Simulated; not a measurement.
## Point defect: B interstitial in AlN

Theory: DFT PBE, scalar-relativistic, plane waves, PAW. Run with 420 eV cutoff, 4×4×4 k-mesh, shifted by half a step, Gaussian smearing of 0.01 eV, collinear spin in charge 0, +2 alone.

Host crystal, relaxed:

```
CELL_PARAMETERS angstrom
0.00000 2.20159 2.20159
2.20159 0.00000 2.20159
2.20159 2.20159 0.00000
ATOMIC_POSITIONS crystal
Al 0.00000 0.00000 0.00000
N 0.75000 0.75000 0.75000
```

Supercell of 32 atoms, rows in host cell vectors: 1 1 -3; -3 1 1; 1 1 1. Atoms relax at the host's cell, keeping the symmetry that the supercell leaves at the site. The cell is small, so energies carry finite-size errors of tenths of an eV. The host's Kohn–Sham gap is 3.31 eV. Atoms are taken from and returned to the elements' standard states. Charged cells are corrected for image charges with the computed static dielectric tensor (mean 8.7) and aligned with the host's potential at far atoms (alignment terms reach 0.15 eV; the program doubts the alignment in some charges, where it is up to 0.13 eV). No band-filling term is added, and the Fermi level counts from the host's valence band top.

Defect: B interstitial set at (0.250, 0.250, 0.250) of the host cell. Before relaxation its nearest neighbours are 4 Al at 1.91 Å, 6 N at 2.20 Å.

```json
{"charge": "+2", "E_f at the valence band top (eV)": "4.92", "over the neutral state (eV)": "-4.89", "moment (μB)": "0.56", "largest move (Å)": "0.19", "atoms near the site": "4 Al at 2.10 Å, 6 N at 2.13 Å"}
{"charge": "+1", "E_f at the valence band top (eV)": "6.42", "over the neutral state (eV)": "-3.40", "moment (μB)": "0.00", "largest move (Å)": "0.15", "atoms near the site": "4 Al at 2.05 Å, 6 N at 2.22 Å"}
{"charge": "0", "E_f at the valence band top (eV)": "9.81", "over the neutral state (eV)": "0.00", "moment (μB)": "0.62", "largest move (Å)": "0.13", "atoms near the site": "4 Al at 2.04 Å, 6 N at 2.25 Å"}
```

Among the charges computed the stable one is +2 at the valence band top, changing to +1 at 1.50 eV. In charge 0 the extra carrier would gain by moving to a band edge of the host, so it isn't bound in the gap. In charge 0 the cell has partly filled bands: a level of the defect may be part filled, the carrier may sit in the host's bands, or levels may cross between the k points, so transitions that involve it are doubtful. Other sites of the defect weren't tried. Fractional moments come from partly filled bands of the small cell.

Cost: 4 runs of about 12 core-minutes in all, on Arm Neoverse V2 (shared hosts).